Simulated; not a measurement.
ScAs: from pressures at one cell to lattice constants

```cif
data_structure
_symmetry_space_group_name_H-M 'P 1'
_symmetry_Int_Tables_number 1
_cell_length_a 3.8799
_cell_length_b 3.8799
_cell_length_c 3.8799
_cell_angle_alpha 60.000
_cell_angle_beta 60.000
_cell_angle_gamma 60.000
_cell_volume 41.30
loop_
_atom_site_label
_atom_site_type_symbol
_atom_site_fract_x
_atom_site_fract_y
_atom_site_fract_z
_atom_site_occupancy
Sc1 Sc 0.00000 0.00000 0.00000 1
As1 As 0.50000 0.50000 0.50000 1
```

The runs use the primitive cell with vectors (0.000, 2.744, 2.744), (2.744, 0.000, 2.744), (2.744, 2.744, 0.000) Å, to which the k mesh refers.

The cell is COD entry 9008711, as deposited and not checked against the literature; nothing was relaxed. It differs from other determinations.

All-electron LAPW, scalar-relativistic.

Numerical set-up: a Γ-centred 10×10×10 k mesh, Fermi–Dirac smearing of 0.03 eV, basis error target 0.5 meV/atom, no spin polarisation.

With PBE, a Birch–Murnaghan fit over five volumes gives V0 = 20.61 Å³/atom, B0 = 85.0 GPa and B0′ = 3.95. At the listed cell (20.65 Å³/atom) the functionals give these pressures:

```csv
functional,P (GPa)
PBE,-0.16
LDA,-6.31
PBEsol,-3.61
r²SCAN,-0.58
```

(1) Taking the stiffness at this cell, B = B0 + B0′P = 84.3 GPa, to hold for all functionals, estimate each one's zero-pressure volume for this shape.

Results:

(1) Murnaghan's form from the cell, V0 = V (1 − B0′P/B)^(−1/B0′), gives LDA 19.34, PBEsol 19.85, r²SCAN 20.51 Å³/atom, against 20.61 for PBE; in length, LDA -2.1 %, PBEsol -1.2 %, r²SCAN -0.2 % from PBE. Each functional's own stiffness differs, by 20 to 30 % at times, and the shifts of volume are uncertain by as much.

Time and hardware: 8 timed runs behind this (inputs of 2 atoms) needed 9.9 to 23 s of wall time each (median 11 s), on one thread (processor not recorded). Launch command of the longest: `dft run input.yaml --threads 1 --pin off --max-ram 2048MiB --backend cpu --events-out ev --progress --plain --runs-dir out`. The program was a development build.
